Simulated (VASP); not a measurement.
# Ba2HN (P1) in VASP: further runs, part 2 of 2

VASP 6.6.1. Earlier steps stand in the parts before.

**4. Single point, PBE**

The input, INCAR:

```
PREC = Accurate
ENCUT = 520
EDIFF = 1E-6
ISMEAR = -1
SIGMA = 0.1896
LREAL = Auto
LASPH = T
NELM = 100
ALGO = Fast
ISIF = 2
LWAVE = F
LCHARG = F
GGA = PE
NBANDS = 66
```

The input, KPOINTS:

```
Automatic mesh
0
Gamma
  2 2 2
  0.5 0.5 0.5
```

The input, POSCAR:

```
Ba2HN
1.0
   -8.2612373256      0.0000000000      0.0000000000
   -4.1306186628      7.1544413906      0.0000000000
   -4.1306186628      2.3848137969     -7.0085074150
Ba H N
8 4 4
Direct
    0.7377634365      0.2401461584      0.2911943841
    0.7299999752      0.7499909805      0.2820348018
    0.2346804281      0.2393972733      0.2814061373
    0.2359800176      0.7377623279      0.2815862042
    0.2721283469      0.7617816103      0.7126808469
    0.2774052451      0.2523971032      0.7106100779
    0.7429382011      0.7684441972      0.7305090366
    0.7596773756      0.2585107016      0.7103075884
    0.4422960849      0.0911134975     -0.0134275381
    0.4775208703      0.4999014800      0.0478536984
    0.0127528570     -0.0177000826     -0.0058066572
    0.0498071606      0.4069363108     -0.0329392532
    0.0092476932      0.5056147724      0.4982132133
    0.0065534386      0.0084765776      0.4894574261
    0.4861635037      0.4878852748      0.5067235846
    0.5343279449     -0.0151707270      0.4648145186
```

Potentials or basis: VASP PAW PBE potentials, release 64 (Ba_sv, H, N).

The run is started by

```console
cat potpaw_PBE.64/Ba_sv/POTCAR potpaw_PBE.64/H/POTCAR potpaw_PBE.64/N/POTCAR > POTCAR
mpirun -np 1 vasp_std > vasp.out
```

OUTCAR:

```text
PREC = Accurate
   ENCUT = 520
   EDIFF = 1E-6
   ISMEAR = -1
   LREAL = Auto
   LASPH = T
   NELM = 100
   ISIF = 2
   GGA = PE

 ion  position               nearest neighbor table
   1  0.738  0.240  0.291-  15 2.75  16 2.75  14 2.77   8 3.72   6 3.73   7 3.86   3 4.06   2 4.12
                             4 4.13   4 4.13   2 4.14   3 4.20   7 4.63
   2  0.730  0.750  0.282-  16 2.48  13 2.93  15 3.00   5 3.76   8 3.90   7 3.93   3 4.07   1 4.12
                             4 4.13   4 4.13   1 4.14   3 4.19   7 4.55   8 4.61   5 4.72
   3  0.235  0.239  0.281-  14 2.72   9 2.72  13 2.86  16 2.89   8 3.83   5 3.85   6 3.88   1 4.06
                             2 4.07   4 4.12   4 4.14   2 4.19   1 4.20   6 4.63   5 4.64   8 4.66
   4  0.236  0.738  0.282-  13 2.71  10 2.79  15 2.81  14 2.84   6 3.88   5 3.91   7 3.99   3 4.12
                             2 4.13   1 4.13   1 4.13   2 4.13   3 4.14   7 4.50   5 4.59   6 4.63
   5  0.272  0.762  0.713-  15 2.85  16 2.88  14 2.89   2 3.76   3 3.85   4 3.91   7 3.99   6 4.07
                             8 4.09   8 4.17   6 4.20   7 4.27   4 4.59   3 4.64   2 4.72
   6  0.277  0.252  0.711-  12 2.49  15 2.63   9 2.71  13 2.85  16 3.04   1 3.73   3 3.88   4 3.88
                             7 3.92   8 4.01   5 4.07   5 4.20   8 4.25   7 4.34   4 4.63   3 4.63
   7  0.743  0.768  0.731-  16 2.83  13 2.93  14 2.98   1 3.86   6 3.92   2 3.93   4 3.99   5 3.99
                             8 4.04   8 4.23   5 4.27   6 4.34   4 4.50   2 4.55   1 4.63
[... 1023 lines left out ...]

------------------------ aborting loop because EDIFF is reached ----------------------------------------

  FORCE on cell =-STRESS in cart. coord.  units (eV):
  Direction    XX          YY          ZZ          XY          YZ          ZX
  --------------------------------------------------------------------------------------
  -------------------------------------------------------------------------------------
  Total       -3.8851493     -2.1206555     -1.3996213     -0.1855854     -1.7651203     -0.4019293
  in kB      -15.0269877     -8.2022751     -5.4134578     -0.7178077     -6.8271355     -1.5545827
  external PRESSURE =      -9.5475735 kB  Pullay stress =       0.0000000 kB

 VOLUME and BASIS-vectors are now :
 -----------------------------------------------------------------------------
  energy-cutoff  :      520.00
  volume of cell :      414.23
      direct lattice vectors                 reciprocal lattice vectors
    -8.261237326  0.000000000  0.000000000    -0.121047243 -0.069886658  0.047561244
    -4.130618663  7.154441391  0.000000000     0.000000000  0.139773316  0.047561244
    -4.130618663  2.384813797 -7.008507415     0.000000000  0.000000000 -0.142683733

 POSITION                                       TOTAL-FORCE (eV/Angst)
 -----------------------------------------------------------------------------------
     -8.28960      2.41256     -2.04084         0.032880     -0.218560      0.654814
    -10.29361      6.03837     -1.97664        -0.386904     -0.370614      0.229013
     -4.08999      2.38385     -1.97224        -0.074996      0.151398      0.141786
     -6.16003      5.94981     -1.97350         0.237291      0.108979     -0.393367
     -8.33856      7.14973     -4.99483         0.435725     -0.137274      0.172957
     -6.26953      3.50043     -4.98032         0.560071      0.264894      0.206416
[... 8 lines left out ...]
     -8.12466      4.69899     -3.55138        -0.519685      0.228924     -0.011992
    -10.40214      8.15440     -3.25766         0.146271      0.062564     -0.838696
 -----------------------------------------------------------------------------------
    total drift:                               -0.001321     -0.000847      0.000023

  FREE ENERGIE OF THE ION-ELECTRON SYSTEM (eV)
  ---------------------------------------------------
  free  energy   TOTEN  =       -68.7433914641 eV

  energy  without entropy=      -68.5632991609  energy(sigma->0) =      -68.65334531
```

It took 11 min on 1 thread of Intel Xeon 6975P-C (Granite Rapids), shared host; peak memory 0.69 GiB.

Results:

```
Free energy            : -68.7434 eV
Pressure               : -1.0 GPa
Largest force          : 1.080 eV/Å
Band gap on the k mesh : 1.33 eV, direct
```

Forces on the atoms (eV/Å):
```
Ba   0.033 -0.219  0.655
Ba  -0.387 -0.371  0.229
Ba  -0.075  0.151  0.142
Ba   0.237  0.109 -0.393
Ba   0.436 -0.137  0.173
Ba   0.560  0.265  0.206
Ba  -0.347 -0.692  0.754
Ba  -0.398  0.180 -0.097
H   -0.296 -0.550  0.022
H   -0.054  0.003  0.446
H    0.122 -0.095  0.043
H    0.053  0.721 -0.438
N    0.456  0.265 -0.160
N    0.033  0.077 -0.730
N   -0.520  0.229 -0.012
N    0.146  0.063 -0.839
```

Stress tensor (GPa, compression positive):
```
-1.50 -0.07 -0.16
-0.07 -0.82 -0.68
-0.16 -0.68 -0.54
```

Caveat: spin-orbit coupling is left out, which moves the levels of the heavy elements; forces of over 1 eV/Å show positions far from the minimum, so gaps and moduli don't describe the material at rest. A k mesh can miss the band edges.

**5. Single point, PBE**

The input, INCAR:

```
  PREC = Accurate
  ENCUT = 520
  EDIFF = 1E-6
  ISMEAR = -1
  SIGMA = 0.1896
  LREAL = Auto
  LASPH = True
  NELM = 100
  ALGO = Fast
  ISIF = 2
  LWAVE = False
  LCHARG = False
  GGA = PE
  NBANDS = 66
```

KPOINTS is that of step 4.

The input, POSCAR:

```
Ba2HN
1.0
   -8.2612373256      0.0000000000      0.0000000000
   -4.1306186628      7.1544413906      0.0000000000
   -4.1306186628      2.3848137969     -7.0085074150
Ba H N
8 4 4
Direct
    0.7371286681      0.2403458843      0.2970615392
    0.7257183250      0.7524587250      0.2839329235
    0.2344434385      0.2385366220      0.2808335475
    0.2357498949      0.7376120630      0.2789013244
    0.2756178777      0.7646656584      0.7106233475
    0.2813193698      0.2500075177      0.7072006501
    0.7351350079      0.7745357677      0.7351182919
    0.7620167880      0.2602077647      0.7050201573
    0.4462788093      0.1176849853     -0.0403949063
    0.4829041730      0.5316607639      0.0102147284
    0.0111623028     -0.0445366017      0.0008258534
    0.0249457301      0.4052777678     -0.0197768215
    0.0122405980      0.5094783634      0.5010260805
    0.0076958173      0.0162455054      0.4793499958
    0.4868751704      0.4772334020      0.5157591747
    0.5487689948     -0.0258986637      0.4493635825
```

The run is started by

```console
cat potpaw_PBE.64/Ba_sv/POTCAR potpaw_PBE.64/H/POTCAR potpaw_PBE.64/N/POTCAR > POTCAR
mpirun -np 1 vasp_std > vasp.out
```

Run time: 14 min. Hardware: 1 thread of Intel Xeon 6975P-C (Granite Rapids), shared host; peak memory 0.69 GiB.

It converged, with:

| Property | Result |
| --- | --- |
| Free energy | -68.3364 eV |
| Pressure | -0.4 GPa |
| Largest force | 2.074 eV/Å |
| Band gap on the k mesh | 1.32 eV, direct |

Forces on the atoms (eV/Å):
```
Ba   0.079 -0.277  1.001
Ba  -0.460 -1.418  0.991
Ba  -0.067  0.206  0.369
Ba   0.353  0.105 -0.560
Ba   0.535 -0.298  0.133
Ba   0.796  0.612 -0.041
Ba  -0.474 -0.955  0.857
Ba  -0.503  0.308 -0.304
H   -0.352 -0.538 -0.253
H   -0.030 -0.013  0.230
H    0.049 -0.031  0.113
H   -0.017  0.477 -0.168
N    0.385  0.161 -0.076
N   -0.096  0.030 -0.719
N   -0.439  0.364  0.051
N    0.240  1.265 -1.625
```

Stress tensor (GPa, compression positive):
```
-1.07 -0.22 -0.22
-0.22 -0.23 -0.79
-0.22 -0.79  0.02
```

Levels at points of the mesh, in eV from the valence-band top:
```
           k point  band 48  band 49  band 50  band 51  band 52  band 53  band 54  band 55  band 56  band 57
(0.25, 0.25, 0.25)    -0.25    -0.19    -0.14    -0.09    -0.03     1.36     1.51     1.57     2.07     2.27
```

Caveat: spin-orbit coupling is left out, which moves the levels of the heavy elements; forces of over 1 eV/Å show positions far from the minimum, so gaps and moduli don't describe the material at rest. A k mesh can miss the band edges.
